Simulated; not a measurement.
# LaGe (Cmcm): how the settings move a single-point run

Question: which choices in the input matter for LaGe (Cmcm)?

Method: reference: DFT r2SCAN, scalar-relativistic, plane waves, PAW.

1 further run of the same task is left out (it didn't finish).

### Step 1. The system as given

Symmetry: Cmcm, No. 63, orthorhombic system. The conventional cell has a = 4.581 Å, b = 13.958 Å, c = 6.747 Å, α = 90.00°, β = 90.00°, γ = 90.00°. La (site symmetry m2m) is surrounded by 8 Ge at 3.18 to 3.33 Å and 2 La at 3.61 Å. Around La (site symmetry m2m) lie 6 Ge at 3.17 to 3.19 Å. Ge (site symmetry m) has 2 Ge at 2.61 to 2.89 Å as nearest neighbours.

As a file:

```
CELL_PARAMETERS angstrom
2.29062 -6.97919 0.00000
2.29062 6.97919 0.00000
0.00000 0.00000 6.74666
ATOMIC_POSITIONS crystal
La 0.95393 0.04607 0.75000
La 0.04607 0.95393 0.25000
La 0.77361 0.22639 0.25000
La 0.22639 0.77361 0.75000
Ge 0.59981 0.40019 0.55694
Ge 0.40019 0.59981 0.05694
Ge 0.40019 0.59981 0.44306
Ge 0.59981 0.40019 0.94306
```

### Step 2. Baseline

File input.yaml:

```yaml
crystal:
  lattice:
    - [2.290618432, -6.9791947143, 0.0]
    - [2.290618432, 6.9791947143, 0.0]
    - [0.0, 0.0, 6.7466577208]
  atoms:
    - { symbol: La, position: [0.9539267849, 0.0460732151, 0.75] }
    - { symbol: La, position: [0.0460732151, 0.9539267849, 0.25] }
    - { symbol: La, position: [0.7736112524, 0.2263887476, 0.25] }
    - { symbol: La, position: [0.2263887476, 0.7736112524, 0.75] }
    - { symbol: Ge, position: [0.5998140013, 0.4001859987, 0.5569351028] }
    - { symbol: Ge, position: [0.4001859987, 0.5998140013, 0.0569351028] }
    - { symbol: Ge, position: [0.4001859987, 0.5998140013, 0.4430648972] }
    - { symbol: Ge, position: [0.5998140013, 0.4001859987, 0.9430648972] }
basis:
  ecutwfc: 500
  ecutrho_ratio: 4
kpoints:
  mp_grid: { grid: [8, 8, 4] }
  band_path:
    path:
      - [[0.0, 0.0, 0.0], [-0.5, 0.5, 0.0], [-0.27692991, 0.72307009, 0.0]]
      - [[0.27692991, 0.27692991, 0.0], [0.0, 0.0, 0.0], [0.0, 0.0, 0.5], [0.27692991, 0.27692991, 0.5]]
      - [[-0.27692991, 0.72307009, 0.5], [-0.5, 0.5, 0.5], [-0.5, 0.5, 0.0]]
      - [[0.0, 0.0, 0.0], [0.0, 0.5, 0.0], [0.0, 0.5, 0.5], [0.0, 0.0, 0.5], [-0.5, 0.5, 0.5]]
    npoints: 14
hamiltonian:
  xc: r2scan
scf:
  occupations: { method: gaussian, width: 0.05 }
  n_extra_bands: 33
output:
  forces: true
  stress: true
  eigenvalues: true
  populations: true
  hubbard: { sites: [{ species: La, l: f }] }
  dos: { projected: true, de: 0.02, nscf_kmesh: { grid: [12, 12, 6] } }
  bader: true
  write_density: true
  write_potential: true
  elf: true
  volumetric_format: npy
```

On the command line:

```console
$ dft run input.yaml --threads 4 --pin off --max-ram 8192MiB --backend cpu --events-out ev --progress --plain --runs-dir out
```

The main lines of its log:

```text
[...]
Basis set: ecut = 500 eV, 5493 PW (Γ), exchange–correlation on 216×216×200 points (64 copies of the dense FFT grid, shifted against one another)
[...]
k-points: 63 of 256
[...]
SCF iter   1: F=—  HF=-42277.688554 eV  |F-HF|=—  |Δ(HF+E_count)|=         —  Δρ=9.16e-3  dr2=3.64e-1  dr2_τ=1.93e-2  ethr=1.77e-3  ⟨swp⟩=5.3  Hψ=18737  notcnv=0  defer=152
preconditioner: auto → Kerker (q_TF=auto, 2.400 Å⁻¹)  [metal: Δε(μ)=0.010 eV  Ē_g=12.388 eV  σ=0.050 eV  W_gap=0.11  n_scr=52 (ndim 8)  ℏωp=18.2 eV  f_vac=0.000  D(μ)=5.36/eV (n_scr^D=36)]
SCF iter   2: F=—  HF=-42277.894052 eV  |F-HF|=—  |Δ(HF+E_count)|=   2.05e-1  Δρ=5.05e-3  dr2=1.32e-1  dr2_τ=1.39e-3  ethr=3.64e-4  ⟨swp⟩=3.0  Hψ=9517  notcnv=0  defer=1730
[...]
SCF iter   8: F=—  HF=-42277.869526 eV  |F-HF|=—  |Δ(HF+E_count)|=   4.18e-7  Δρ=1.27e-5  dr2=7.65e-7  dr2_τ=4.73e-9  ethr=9.20e-9  ⟨swp⟩=2.8  Hψ=6667  notcnv=0  defer=1730
SCF iter   9: F=-42277.869526 eV  HF=-42277.869526 eV  |F-HF|=2.70e-9  |Δ(HF+E_count)|=   5.73e-8  Δρ=2.36e-6  dr2=2.26e-8  dr2_τ=3.37e-10  ethr=1.00e-10  ⟨swp⟩=13.0  Hψ=42898  notcnv=0
[...]
SCF converged after 9 iterations
Free energy (F): -42277.869526 eV
[...]
E sigma→0 (E₀):  -42277.866192 eV
[...]
Fermi energy:    11.422968 eV
[...]
  P = ⅓ Tr σ = 0.0177 GPa (0.177 kbar)
[...]
```

It took 2.6 min on 4 threads of Arm Neoverse V1, shared host; peak memory 2.9 GiB.

### Step 3. Changing settings: pseudopotentials.kind paw, pseudopotentials.source jth, occupations.method cold, occupations.width 0.2, preconditioner resta

File input.yaml:

```yaml
crystal:
  lattice:
    - [2.290618432, -6.9791947143, 0.0]
    - [2.290618432, 6.9791947143, 0.0]
    - [0.0, 0.0, 6.7466577208]
  atoms:
    - { symbol: La, position: [0.9539267849, 0.0460732151, 0.75] }
    - { symbol: La, position: [0.0460732151, 0.9539267849, 0.25] }
    - { symbol: La, position: [0.7736112524, 0.2263887476, 0.25] }
    - { symbol: La, position: [0.2263887476, 0.7736112524, 0.75] }
    - { symbol: Ge, position: [0.5998140013, 0.4001859987, 0.5569351028] }
    - { symbol: Ge, position: [0.4001859987, 0.5998140013, 0.0569351028] }
    - { symbol: Ge, position: [0.4001859987, 0.5998140013, 0.4430648972] }
    - { symbol: Ge, position: [0.5998140013, 0.4001859987, 0.9430648972] }
basis:
  ecutwfc: 500
  ecutrho_ratio: 4
kpoints:
  mp_grid: { grid: [8, 8, 4] }
hamiltonian:
  xc: r2scan
  pseudopotentials: { kind: paw, source: jth }
scf:
  occupations: { method: cold, width: 0.2 }
  mixing: { preconditioner: resta }
output:
  forces: true
  stress: true
```

On the command line:

```console
$ dft run input.yaml --threads 4 --pin off --max-ram 8192MiB --backend cpu --events-out ev --progress --plain --runs-dir out
```

What it wrote, cut to the lines that bear on the results:

```text
Warning: basis.ecutwfc = 500 eV is below the records' recommended 1080 eV, and the density's cutoff is lower with it unless basis.ecutrho_ratio is high enough to keep the records' density cutoff: compare with a run at a higher cutoff
Warning: basis.ecutrho_ratio = 4 (ecutrho = 2000 eV) is below the records' recommended 4320 eV
Warning: <dir> the checks of this La dataset prove no rule for summing its radial tables, as where they were carried onto another mesh than they were made on, and Gregory's rule is taken, under which a leading mesh point left out moves its sums only by what lay on the interval it spanned. [...]
Warning: <dir> the checks of this Ge dataset prove no rule for summing its radial tables, as where they were carried onto another mesh than they were made on, and Gregory's rule is taken, under which a leading mesh point left out moves its sums only by what lay on the interval it spanned. [...]
Warning: RAYON_NUM_THREADS=4 ignored (pool sized by the plan → 4); use --threads N
[...]
Pseudopotentials: kind: paw
Pseudopotential: La, paw, valence charge 11, recommended cutoff 840 eV (normal), La.paw
Pseudopotential: Ge, paw, valence charge 14, recommended cutoff 1080 eV (normal), Ge.paw
Functional definition: r2SCAN
[...]
Crystal: 8 atoms, lattice volume = 215.713 Å³
Basis set: ecut = 500 eV, 5493 PW (Γ), exchange–correlation on 216×216×200 points (64 copies of the dense FFT grid, shifted against one another)
Bands: 58, of which v1, the nominal top of the filled ones, is band 50 counted from 1 (49 counted from 0)
Symmetry: 8 space group operations
Space group: Cmcm (ITA 63), of the structure as read, at distance tolerance 6.0e-5 Å
k-points: 63 of 256
[...]
SCF iter   1: F=—  HF=-42210.116175 eV  |F-HF|=—  |Δ(HF+E_count)|=         —  Δρ=4.03e-2  dr2=9.03e0  dr2_τ=5.86e-2  ethr=3.10e-3  ⟨swp⟩=6.1  Hψ=20403  notcnv=0
[...]
SCF iter  10: F=-42208.319483 eV  HF=-42208.319483 eV  |F-HF|=1.51e-7  |Δ(HF+E_count)|=   2.63e-7  S|Δr|=    0.00e0  Δρ=9.10e-6  dr2=1.39e-7  dr2_τ=1.91e-8  ethr=2.16e-10  ⟨swp⟩=20.4  Hψ=28834  notcnv=0
[...]
SCF converged after 10 iterations
Stability not checked: this state was not tested for a lower state beside it, because cold or Methfessel-Paxton smearing, or corrected tetrahedra, fill the levels in a way that the test cannot read (fill_not_monotonic; see scf.lower_state_search)
Free energy (F): -42208.319483 eV
[...]
E sigma→0 (E₀):  -42208.320473 eV
Entropy (-TS):   0.002970 eV (0.371 meV/atom)
Fermi energy:    12.382109 eV
[...]
--- Forces (eV/Å), atoms counted from 1 ---
  atom   1  La     0.00000000     0.01276462     0.00000000
  atom   2  La     0.00000000    -0.01276462     0.00000000
  atom   3  La     0.00000000     0.02228375     0.00000000
  atom   4  La     0.00000000    -0.02228375     0.00000000
  atom   5  Ge     0.00000000    -0.01984795    -0.01319621
  atom   6  Ge     0.00000000     0.01984795    -0.01319621
  atom   7  Ge     0.00000000     0.01984795     0.01319621
  atom   8  Ge     0.00000000    -0.01984795     0.01319621
[...]
--- Stress (GPa, compression-positive) ---
        0.147798       0.000000       0.000000
        0.000000       0.113228       0.000000
        0.000000       0.000000       0.269968
  P = ⅓ Tr σ = 0.1770 GPa (1.770 kbar)
```

Wall time 41 s (4 threads of Arm Neoverse V1, shared host); peak memory 1.7 GiB.

After a change of potentials the difference of the totals has no physical meaning; pressure, gap, moments and forces, where computed, barely move. The cutoff is far under what these potentials recommend, so these values carry a basis error that can be large.

### Step 4. Variant: xc lda, occupations.method tetrahedron, preconditioner resta, width left out

File input.yaml:

```yaml
crystal:
  lattice:
    - [2.290618432, -6.9791947143, 0.0]
    - [2.290618432, 6.9791947143, 0.0]
    - [0.0, 0.0, 6.7466577208]
  atoms:
    - { symbol: La, position: [0.9539267849, 0.0460732151, 0.75] }
    - { symbol: La, position: [0.0460732151, 0.9539267849, 0.25] }
    - { symbol: La, position: [0.7736112524, 0.2263887476, 0.25] }
    - { symbol: La, position: [0.2263887476, 0.7736112524, 0.75] }
    - { symbol: Ge, position: [0.5998140013, 0.4001859987, 0.5569351028] }
    - { symbol: Ge, position: [0.4001859987, 0.5998140013, 0.0569351028] }
    - { symbol: Ge, position: [0.4001859987, 0.5998140013, 0.4430648972] }
    - { symbol: Ge, position: [0.5998140013, 0.4001859987, 0.9430648972] }
basis:
  ecutwfc: 500
  ecutrho_ratio: 4
kpoints:
  mp_grid: { grid: [8, 8, 4] }
hamiltonian:
  xc: lda
scf:
  occupations: { method: tetrahedron }
  mixing: { preconditioner: resta }
output:
  forces: true
  stress: true
```

On the command line:

```console
$ dft run input.yaml --threads 4 --pin off --max-ram 8192MiB --backend cpu --events-out ev --progress --plain --runs-dir out
```

What it wrote, cut to the lines that bear on the results:

```text
Warning: output.forces, output.stress, relax.cell or npt_langevin: where a Kohn–Sham band that disperses or a degenerate level is filled in part under the method tetrahedron, the forces or the stress that this run publishes need not agree with its energy (scf.occupations.method in the [...]
Warning: RAYON_NUM_THREADS=4 ignored (pool sized by the plan → 4); use --threads N
band count auto-derived: 61 (N_el = 100.0; filled up to band 50; 60 by the electrons, moments and atoms)
[...]
Pseudopotentials: kind: paw
Pseudopotential: La, paw, valence charge 11, recommended cutoff 420 eV (normal), La.paw
Pseudopotential: Ge, paw, valence charge 14, recommended cutoff 420 eV (normal), Ge.paw
Functional definition: SPW92
[...]
Crystal: 8 atoms, lattice volume = 215.713 Å³
Basis set: ecut = 500 eV, 5493 PW (Γ)
Bands: 61, of which v1, the nominal top of the filled ones, is band 50 counted from 1 (49 counted from 0)
Symmetry: 8 space group operations
Space group: Cmcm (ITA 63), of the structure as read, at distance tolerance 6.0e-5 Å
k-points: 63 of 256
[...]
SCF converged after 8 iterations
Stability not checked: this state was not tested for a lower state beside it, because cold or Methfessel-Paxton smearing, or corrected tetrahedra, fill the levels in a way that the test cannot read (fill_not_monotonic; see scf.lower_state_search)
Free energy (F): -41174.301557 eV
[...]
E sigma→0 (E₀):  -41174.301557 eV
Entropy (-TS):   -0.000507 eV (-0.063 meV/atom)
Fermi energy:    11.014359 eV
[...]
--- Forces (eV/Å), atoms counted from 1 ---
  atom   1  La     0.00000000    -0.04762365     0.00000000
  atom   2  La     0.00000000     0.04762365     0.00000000
  atom   3  La     0.00000000    -0.02115126     0.00000000
  atom   4  La     0.00000000     0.02115126     0.00000000
  atom   5  Ge     0.00000000     0.02773769    -0.03763042
  atom   6  Ge    -0.00000000    -0.02773769    -0.03763042
  atom   7  Ge    -0.00000000    -0.02773769     0.03763042
  atom   8  Ge     0.00000000     0.02773769     0.03763042
[...]
--- Stress (GPa, compression-positive) ---
       -4.590287       0.000000       0.000000
        0.000000      -4.441526       0.000000
        0.000000       0.000000      -4.279937
  P = ⅓ Tr σ = -4.4373 GPa (-44.373 kbar)
--- Band table (eV; the first three rows and the last of 63) ---
[...]
```

It took 19 s on 4 threads of Arm Neoverse V1, shared host; peak memory 1.2 GiB.

After a change of functional the difference of the totals has no physical meaning; the pressure goes from 0.0 to -4.4 GPa and the largest force goes from 0.01 to 0.05 eV/Å. The smearing changed too.

### Step 5. Side by side

| run | ending | energy change | pressure (GPa) | gap (eV) | force (eV/Å) | cycles | time |
| --- | --- | --- | --- | --- | --- | --- | --- |
| reference | converged | - | 0.0 | 0.00 | 0.01 | 9 | 2.6 min |
| 1: pseudopotentials.kind paw, pseudopotentials.source jth, occupations.method cold, occupations.width 0.2, preconditioner resta | converged | not comparable | 0.2 | 0.00 | 0.02 | 10 | 41 s |
| 2: xc lda, occupations.method tetrahedron, preconditioner resta, width left out | converged | not comparable | -4.4 | 0.00 | 0.05 | 8 | 19 s |

Times don't compare one to one where runs were asked for different outputs or read a saved state (see the inputs); cycles may leave out searches for a lower state.

Residual by cycle in the longest SCF loop of each run; runs are numbered as in the table. The quantity is the density residual dr2, in eV.

```csv
cycle,reference,run 1,run 2
1,0.364,9.03,0.0971
2,0.132,10.8,0.402
3,0.016,2.01,0.0527
4,0.00119,0.143,0.00328
5,3.8e-4,0.0151,1.3e-4
6,4.8e-5,0.00152,1.0e-5
7,9.2e-6,7.3e-4,9.9e-7
8,7.6e-7,6.4e-5,8.5e-8
9,2.3e-8,2.6e-6,-
10,-,1.4e-7,-
```

Run 1 ran under the cutoff that the potentials recommend, as the log warns, so basis error is mixed into its values, and swamps them where the cutoff is far short. Of the variants the dearest is «pseudopotentials.kind paw, pseudopotentials.source jth, occupations.method cold, occupations.width 0.2, preconditioner resta» (41 s), the cheapest «xc lda, occupations.method tetrahedron, preconditioner resta, width left out» (19 s), on a shared host.
